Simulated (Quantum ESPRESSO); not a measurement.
Crystal: MgSe.

```
CELL_PARAMETERS angstrom
0.00000 2.96893 2.96893
2.96893 0.00000 2.96893
2.96893 2.96893 0.00000
ATOMIC_POSITIONS crystal
Se 0.75000 0.75000 0.75000
Mg 0.00000 0.00000 0.00000
```

The cell comes from a database or a generator and needn't be the stable form of this composition.

| Quantity | Value |
| --- | --- |
| Program | Quantum ESPRESSO 7.5 |
| Task | relaxation of cell and atoms |
| Functional | PBEsol |
| Dispersion | D3(BJ) |
| Potentials or basis | PseudoDojo 0.4.1 SR PBE standard |
| Cutoff | 1170 eV |
| Density cutoff | 4680 eV |
| k mesh | 8 × 8 × 8 |
| Occupations | fermi-dirac, width 0.05 eV |
| Spin | no spin polarisation |

At the start: pressure -1.4 GPa; volume 26.17 Å³/atom.

Question: How do energy, volume and symmetry change on relaxing?

Answer: Over 3 steps the energy falls by 3.4 meV/atom and the volume is 25.39 Å³/atom (-3.0 %); space group F-43m (No. 216, to 0.05 Å).

Step by step:
| step | energy change (eV) | largest force (eV/Å) | pressure (GPa) | volume (Å³) |
| --- | --- | --- | --- | --- |
| 1 | 0.0000 | 0.0000 | -1.42 | 52.34 |
| 2 | -0.0021 | 0.0000 | -1.19 | 52.08 |
| 3 | -0.0067 | 0.0000 | 0.04 | 50.78 |

Final structure:
```yaml
crystal:
  lattice:
    - [4.15648, 0.00000, 0.00000]
    - [2.07824, 3.59962, 0.00000]
    - [2.07824, 1.19987, 3.39375]
  atoms:
    - { symbol: Se, position: [0.75000, 0.75000, 0.75000] }
    - { symbol: Mg, position: [0.00000, 0.00000, 0.00000] }
```

Caveat: the potentials were made for another functional, which shifts forces and pressure.

Time and hardware: the PBEsol+D3(BJ) cell relaxation behind this (2 atoms in its input) took 5.1 min on 2 MPI ranks of AMD EPYC (Zen 3). The host was shared with other jobs, which can slow a run.
